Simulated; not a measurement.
## Epitaxial strain in Al3Ni2: moduli and critical thickness

Computed with DFT r2SCAN, scalar-relativistic, plane waves, PAW. (500 eV cutoff, 12×12×8 k-mesh, Gaussian smearing of 0.10 eV, no spin polarisation)

Reference structure (relaxed):

```
CELL_PARAMETERS angstrom
4.00672 0.00000 0.00000
-2.00336 3.46992 0.00000
0.00000 0.00000 4.86153
ATOMIC_POSITIONS crystal
Al 0.00000 0.00000 0.00000
Al 0.33333 0.66667 0.64844
Al 0.66667 0.33333 0.35156
Ni 0.33333 0.66667 0.14621
Ni 0.66667 0.33333 0.85379
```

The a-b plane is strained alike in both directions, as on a substrate, while c and the atoms relax within the symmetry that the strain leaves. Stress is positive in compression; energies are free energies at the smearing used, per atom. In a metal the modulus and the response of c depend on the k mesh and the smearing, and in simple metals such as Al they can be off by tens of per cent.

```csv
strain (%),c (Å),σ in plane (GPa),ΔE (meV/atom)
-3.0,4.9324,11.14,27.24
-2.0,4.9045,7.27,11.95
-1.0,4.8810,3.54,2.93
+0.0,4.8615,-0.01,0.00
+1.0,4.8439,-3.30,2.84
+2.0,4.8281,-6.31,11.07
+3.0,4.8137,-9.07,24.30
```

Problem. Get the biaxial modulus twice, from the stresses and from the energies of the innermost pair.

Solution. From stress: M = −Δσ/Δε = (3.54 − (-3.30)) / 0.020 = 342 GPa. Two in-plane directions each store σε/2, so the energy density is Mε²: M = (mean ΔE)/(V ε²) = 2.89 meV / (13.518 Å³ × 0.010²) × 0.16022 GPa Å³/meV = 342 GPa. The two agree.

Problem. How well does Mε², with M from the stresses, predict the outermost points?

Solution. 26.0 meV predicted against 27.2 computed at -3.0 %; 26.0 meV predicted against 24.3 computed at +3.0 %. The departures hold terms beyond second order and the noise of the energies.

Problem. How does c respond, and up to what thickness can a film with 1 % or 2 % misfit stay coherent on a thick substrate?

Solution. c answers with ε_c = −0.38 ε. In an isotropic solid that ratio is 2ν/(1 − ν), so ν = r/(2 + r) = 0.16. A film of thickness h stores Mε²h per area, 34.2 mJ/m² per nm at 1 %. The Matthews–Blakeslee balance for pure edge misfit dislocations, h = b/(8πf(1 + ν)) × (ln(h/b) + 1), with b taken as the in-plane vector a = 4.01 Å, solved by iteration, gives 4.8 nm at f = 1 % and 1.7 nm at 2 %. This is an isotropic estimate in which the moduli cancel; the real Burgers vector, glide system, anisotropy and slow kinetics can shift it by a factor of a few, mostly upward.

Wall time of the runs with 5 atoms in the input, where recorded: r2SCAN single point, 47 s on one thread of Arm Neoverse V1; r2SCAN cell relaxation (6 runs), 71 s to 2.5 min each on one thread of virtual AMD Turin (Zen 5). Launch command: `dft run input.yaml --threads 1 --pin off --max-ram 2560MiB --backend cpu --events-out ev --progress --plain --runs-dir out`. Each time covers all that its run computed. The hosts were shared with other jobs. The program was a development build.
